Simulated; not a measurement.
# Al-27 NMR of the central transition in NaCaAlSi2O7

Cell: a Materials Project structure (computed, not necessarily an observed phase).

Space group P2_1 (No. 4); a = 5.1126, b = 7.7101, c = 7.7234 Å, β = 91.29°.

| site | Wyckoff | site symmetry | x | y | z |
| --- | --- | --- | --- | --- | --- |
| Na | 2a | 1 | 0.5119 | 0.8367 | 0.4204 |
| Ca | 2a | 1 | 0.5191 | 0.1592 | 0.0992 |
| Al | 2a | 1 | 0.0018 | 0.4992 | 0.2497 |
| Si7 | 2a | 1 | 0.9525 | 0.6425 | 0.6110 |
| Si9 | 2a | 1 | 0.9531 | 0.3578 | 0.8959 |
| O11 | 2a | 1 | 0.8264 | 0.5898 | 0.4214 |
| O13 | 2a | 1 | 0.8011 | 0.4169 | 0.0754 |
| O15 | 2a | 1 | 0.1828 | 0.6697 | 0.1536 |
| O17 | 2a | 1 | 0.1947 | 0.3233 | 0.3267 |
| O19 | 2a | 1 | 0.1718 | 0.9968 | 0.2499 |
| O21 | 2a | 1 | 0.2655 | 0.6482 | 0.6266 |
| O23 | 2a | 1 | 0.2672 | 0.3599 | 0.9130 |

One atom of each set is listed.

Computed with an electronic-structure code: DFT, PBE, plane waves and PAW, scalar-relativistic, 420 eV cutoff, Γ-centred 5×3×3 k-points, Fermi–Dirac smearing 0.02 eV.

Al-27 has I = 5/2 and Q = 146.6 mb (Pyykkö 2018); at 14.1 T its Larmor frequency is ν₀ = 156.6 MHz. Only the quadrupole interaction is simulated: positions count from each site's isotropic chemical shift, and J coupling is left out, as are shift anisotropy and dipolar coupling, which fast spinning averages.

Simulated pattern of one Al site (fast magic-angle spinning, Gaussian broadening 0.2 kHz):

(offset (kHz), height): (-4.955, 0), (-4.756, 3), (-4.557, 6), (-4.358, 6), (-4.158, 6), (-3.959, 6), (-3.760, 6), (-3.561, 7), (-3.362, 7), (-3.163, 19), (-2.964, 73), (-2.764, 66), (-2.565, 49), (-2.366, 43), (-2.167, 41), (-1.968, 40), (-1.769, 41), (-1.570, 43), (-1.371, 46), (-1.171, 53), (-0.972, 71), (-0.773, 100), (-0.574, 38), (-0.375, 1)

Task: Which |C_Q| and η does the pattern imply?

Result: The pattern spans 4.18 kHz before broadening and its centre of gravity is at -1.91 kHz, which fixes P_Q; the places of the horns and steps fix η. That gives P_Q = 7.07 MHz, |C_Q| = 7.06 MHz and η = 0.06. The sign of C_Q can't be read from the pattern.

The largest force is 0.3 eV/Å, so the atoms aren't at the calculated equilibrium and relaxing them would move these values.

The run behind this (24 atoms in its input) took 97 s (wall time) on one thread of Arm Neoverse V1. The command was `dft run input.yaml --threads 1 --pin off --max-ram 2560MiB --backend cpu --events-out ev --progress --plain --runs-dir out`. The host was shared with other jobs. The program was a development build.
